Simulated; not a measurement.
A run of the program:

Contents of input.yaml:

```yaml
crystal:
  lattice:
    - [1.568, 0.9052852221, 5.8126666667]
    - [-1.568, 0.9052852221, 5.8126666667]
    - [0.0, -1.8105704442, 5.8126666667]
  atoms:
    - { symbol: Ta, position: [0.5, 0.5, 0.5] }
    - { symbol: Cu, position: [0.0, 0.0, 0.0] }
    - { symbol: "N", position: [0.881, 0.881, 0.881] }
    - { symbol: "N", position: [0.119, 0.119, 0.119] }
kpoints:
  mp_grid: { grid: [10, 10, 10] }
  band_path:
    path:
      - [0.0, 0.0, 0.0]
      - [0.5, 0.0, 0.0]
      - [0.5, 0.1828373646, -0.1828373646]
    npoints: 10
scf:
  occupations: { method: fermi_dirac, width: 0.05 }
hamiltonian:
  xc: pbesol
  pseudopotentials:
    kind: all_electron
    lapw: { basis_error: 0.002 }
    dirac_shells: { Cu: ["2p"], Ta: ["4p", "4d"] }
output:
  forces: true
  stress: true
  eigenvalues: true
```

Potentials or basis: all-electron LAPW, inner shells corrected to Dirac's equation.

Launch:

```bash
$ dft run input.yaml --threads 2 --pin off --max-ram 8192MiB --backend cpu --events-out ev --progress --plain --runs-dir out
```

Hardware: 2 threads of Intel(R) Xeon(R) Processor @ 2.50GHz (Skylake/Cascade Lake), with other jobs on the host.

Problem. Estimate the wall time of this run.

Solution. It took 2.2 min on 2 threads of Intel(R) Xeon(R) Processor @ 2.50GHz (Skylake/Cascade Lake), with other jobs on the host, peak memory 1.2 GiB. Counts: scf iterations 10, plane waves 955, k points 116, bands 47.
